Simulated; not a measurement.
**Co₃Sn₂S₂: experiment and calculation**

**Experimental background.**

“Weak antilocalization and ferromagnetism in magnetic Weyl semimetal Co3Sn2S2”, 2022, arxiv:2209.05010 reports, for a powder of Co3Sn2S2: lattice constant a 5.376 ± 0.001 Å.

From “Unconventional critical behaviors at the magnetic phase transition of Co3Sn2S2 kagome ferromagnet”, 2020, arxiv:2005.13920, for a powder of Co3Sn2S2: lattice constant c 13.1786 ± 0.0003 Å.

The runs below are set against these values where they give the same quantity.

Method: DFT r2SCAN, scalar-relativistic, plane waves, PAW.

Plane waves to 500 eV, a k mesh through Γ of 12×12×12 on the computed 7-atom cell and Gaussian smearing (0.10 eV); collinear spin from starting moments 0.48 0.48 0.48 0 0 0 0 μB.

Relaxed structure, symmetry kept:

```cif
data_structure
_symmetry_space_group_name_H-M 'P 1'
_symmetry_Int_Tables_number 1
_cell_length_a 5.3289
_cell_length_b 5.3289
_cell_length_c 5.3289
_cell_angle_alpha 60.389
_cell_angle_beta 60.389
_cell_angle_gamma 60.389
_cell_volume 107.94
loop_
_atom_site_label
_atom_site_type_symbol
_atom_site_fract_x
_atom_site_fract_y
_atom_site_fract_z
_atom_site_occupancy
Co1 Co 0.00000 0.00000 0.50000 1
Co2 Co 0.50000 0.00000 0.00000 1
Co3 Co 0.00000 0.50000 0.00000 1
Sn1 Sn 0.50000 0.50000 0.50000 1
Sn2 Sn 0.00000 0.00000 0.00000 1
S1 S 0.28052 0.28052 0.28052 1
S2 S 0.71948 0.71948 0.71948 1
```

| Quantity | Value |
| --- | --- |
| Space group | R-3m (No. 166) |
| Volume per atom | 15.42 Å³ |
| Formation energy from the elements' standard states (uncorrected) | -0.299 eV/atom |
| Generalised Kohn–Sham band gap | none (metal) |
| Density of states at the Fermi level | 1.24 states/eV per cell |
| Löwdin character within 0.5 eV of the Fermi level | Co 3d 65 %, S 3p 14 %, Sn 5p 10 % |
| Bader charges (e) | Co (3 in the cell) 0.08, Sn (1 in the cell) 0.64, Sn (1 in the cell) 0.67, S (2 in the cell) -0.78 |
| Total moment | 1.00 μB per cell |
| Site moments (μB; atoms counted from 1 over the whole cell) | Co (atom 1) 0.44, Co (atom 2) 0.44, Co (atom 3) 0.44 |

The state reached may not be the lowest one. Moments started parallel, and an antiferromagnetic order may lie lower.

Only this magnetic start was tried.

Against the measured lattice constant a of Co3Sn2S2, 5.376 Å (powder; the paper above), the calculated 5.360 Å is off by -0.3 %. 4 values of this kind are on record (5.359 to 5.376 Å); this one was drawn at random among those near their median, those with a stated uncertainty first. A measured lattice constant c of Co3Sn2S2 is 13.1786 Å (powder; the paper above); the calculated 13.015 Å misses it by -1.2 %. 4 values of this kind are on record (13.115 to 13.183 Å); this one was drawn at random among those near their median, those with a stated uncertainty first. The calculation is for 0 K without zero-point motion. The calculated magnetic order may not be the real one, and cell, gap and energy hang on it, so these differences aren't the functional's alone.

Cost: 1 run of about 7.5 core-minutes, on Intel Xeon 6975P-C (Granite Rapids) (shared hosts).